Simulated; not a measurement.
# ScAs: a single-point run

Wanted: a converged single-point run for ScAs, and a check of what comes out. The structure is shown as the input types it.

Computed with an electronic-structure code (density functional or hybrid calculation with the settings of its input, plane waves (as first typed), unless a step's input says otherwise).

6 further runs of the same task are left out: 1 for a known fault of the program, 5 that didn't finish.

**1. The system as given**

Symmetry: Fm-3m, No. 225, cubic system. Conventional cell: a = 5.474 Å, b = 5.474 Å, c = 5.474 Å, α = 90.00°, β = 90.00°, γ = 90.00°. Sc (site symmetry m-3m) has 6 As at 2.74 Å as nearest neighbours. As (site symmetry m-3m) is surrounded by 6 Sc at 2.74 Å.

Coordinates:

```cif
data_structure
_symmetry_space_group_name_H-M 'P 1'
_symmetry_Int_Tables_number 1
_cell_length_a 3.8709
_cell_length_b 3.8709
_cell_length_c 3.8709
_cell_angle_alpha 60.000
_cell_angle_beta 60.000
_cell_angle_gamma 60.000
_cell_volume 41.01
loop_
_atom_site_label
_atom_site_type_symbol
_atom_site_fract_x
_atom_site_fract_y
_atom_site_fract_z
_atom_site_occupancy
Sc1 Sc 0.00000 0.00000 0.00000 1
As1 As 0.50000 0.50000 0.50000 1
```

**2. Input and run**

Input file input.yaml:

```yaml
crystal:
  lattice:
    - [0.0, 2.7371058952, 2.7371058952]
    - [2.7371058952, 0.0, 2.7371058952]
    - [2.7371058952, 2.7371058952, 0.0]
  atoms:
    - { symbol: Sc, position: [0.0, 0.0, 0.0] }
    - { symbol: As, position: [0.5, 0.5, 0.5] }
kpoints:
  mp_grid: { grid: [6, 6, 6] }
hamiltonian:
  xc: r2scan
scf:
  occupations: { method: fermi_dirac, width: 0.02 }
  n_extra_bands: 4
  max_iter: 50
output:
  forces: true
  stress: true
  eigenvalues: true
basis:
  ecutwfc: 120
```

Launch:

```bash
$ dft run input.yaml --threads 4 --pin off --max-ram 3686MiB --backend cpu --events-out ev --progress --plain --runs-dir out
```

What happens when this is run?

The program finished normally, with warnings (cutoff below recommended). Its log warns: «basis.ecutwfc = 120 eV is below the records' recommended 500 eV ...»

In the input, basis.ecutwfc is 120. With so few plane waves the basis is incomplete by a wide margin. The potentials' recommended cutoff is 500 eV.

To check: delete basis.ecutwfc (the default then holds).

Time and hardware: of two timed runs behind this (inputs of 2 atoms), the shorter took 0.85 s of wall time and the longer 1.7 s, on 4 threads (processor not recorded). Of these: r2SCAN single point, 1.7 s. The program was a development build.
